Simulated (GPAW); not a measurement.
Runs of GPAW 26.7.0 on LiCl. The structure is cubic, space group Fm-3m (No. 225). Conventional cell: a = 5.130 Å, b = 5.130 Å, c = 5.130 Å, α = 90.00°, β = 90.00°, γ = 90.00°. Cl (site symmetry m-3m) has 6 Li at 2.56 Å as nearest neighbours. Around Li (site symmetry m-3m) lie 6 Cl at 2.56 Å. 

```csv
task,level,potentials or basis,cell,k mesh,cutoff (eV),smearing,band path,band points,optimizer,fmax,max steps,gap on the mesh (eV),pressure (GPa),relaxed volume (Å³/atom)
band structure,GLLB-SC,"the program's PAW data sets (release 1.2.1) made for this functional, pw",as given,7 × 7 × 7,800,fermi-dirac 0.05 eV,"GXWKGLUWLK,UX",100,-,-,-,10.40,-,-
band structure,revPBE,"the program's PAW data sets (release 1.2.1) made for this functional, pw",as given,9 × 9 × 9,800,fermi-dirac 0.05 eV,"GXWKGLUWLK,UX",80,-,-,-,6.52,2.2,-
relaxation of cell and atoms,PBEsol+D3(BJ),"PAW data sets generated in the run's folder for this functional, pw",relaxed,9 × 9 × 9,800,fermi-dirac 0.05 eV,-,-,BFGS,0.05 eV/Å,40,(a),0.4,15.28
one-shot levels of the hybrid HSE06,LDA,"the program's PAW data sets (release 1.2.1) made for this functional, pw",as given,6 × 6 × 6,600,fermi-dirac 0.05 eV,-,-,-,-,-,5.99,-2.9,-
relaxation of cell and atoms,PBE+D4,"GPAW PAW data sets (gpaw-data 1.2.1), pw",relaxed,9 × 9 × 9,800,fermi-dirac 0.05 eV,-,-,BFGS,0.05 eV/Å,60,6.44,0.0,16.53
band structure,OLYP,"PAW data sets generated in the run's folder for this functional, pw",as given,7 × 7 × 7,800,fermi-dirac 0.05 eV,"GXWKGLUWLK,UX",100,-,-,-,7.00,(d),-
band structure,LDA,"JTH PAW 2.0, LDA, pw",as given,7 × 7 × 7,800,fermi-dirac 0.05 eV,"GXWKGLUWLK,UX",60,-,-,-,5.99,-3.0,-
band structure,r2SCAN,"GPAW PAW data sets (gpaw-data 1.2.1), pw",as given,9 × 9 × 9,800,fermi-dirac 0.05 eV,"GXWKGLUWLK,UX",60,-,-,-,7.23,0.0,-
single point,PBE,"GPAW PAW data sets (gpaw-data 1.2.1), pw",as given,9 × 9 × 9,800,gaussian 0.012 eV,-,-,-,-,-,(c),0.5,-
band structure,r2SCAN,"GPAW PAW data sets (gpaw-data 1.2.1), pw",as given,7 × 7 × 7,800,fermi-dirac 0.05 eV,"GXWKGLUWLK,UX",60,-,-,-,7.23,0.0,-
band structure,RPBE+D4,"the program's PAW data sets (release 1.2.1) made for this functional, pw",the cell as VASP's run set it,9 × 9 × 9,800,gaussian 0.01 eV,"GXWKGLUWLK,UX",80,-,-,-,6.57,(b),-
```

Alike in all rows: no spin polarisation.

**Question.** Estimate the missing entries.

**Answer.** (a) 6.68; (b) -0.6; (c) 6.32; (d) 3.3.

Caveats: an odd mesh through Γ misses points on the zone boundary, where band edges often lie (some runs); the real-space grid changes only in steps as the cell moves (some runs); the PAW data sets were made with another functional, which shifts forces and pressure a little (some runs); the GLLB-SC gap is the Kohn-Sham gap of the path plus the derivative discontinuity (some runs); a model potential gives levels but no total energy (some runs); the cutoff is short for stress and forces, so pressures can be off by a GPa or more (some runs); energy and the plain gap are those of the semilocal run (some runs).

Not every run made on this cell is shown here.

Run times: 11 timed runs behind this (inputs of 2 atoms) took 14 s to 7 min of wall time each (median 37 s), on one thread of various AMD EPYC, Arm Neoverse and Intel Xeon processors. For example: GLLB-SC band structure, 14 s; RPBE+D4 band structure, 21 s; LDA band structure, 28 s; revPBE band structure, 37 s; OLYP band structure, 40 s; r2SCAN band structure (2 runs), 86 to 90 s each. This isn't a like-for-like benchmark. The hosts were shared with other jobs.
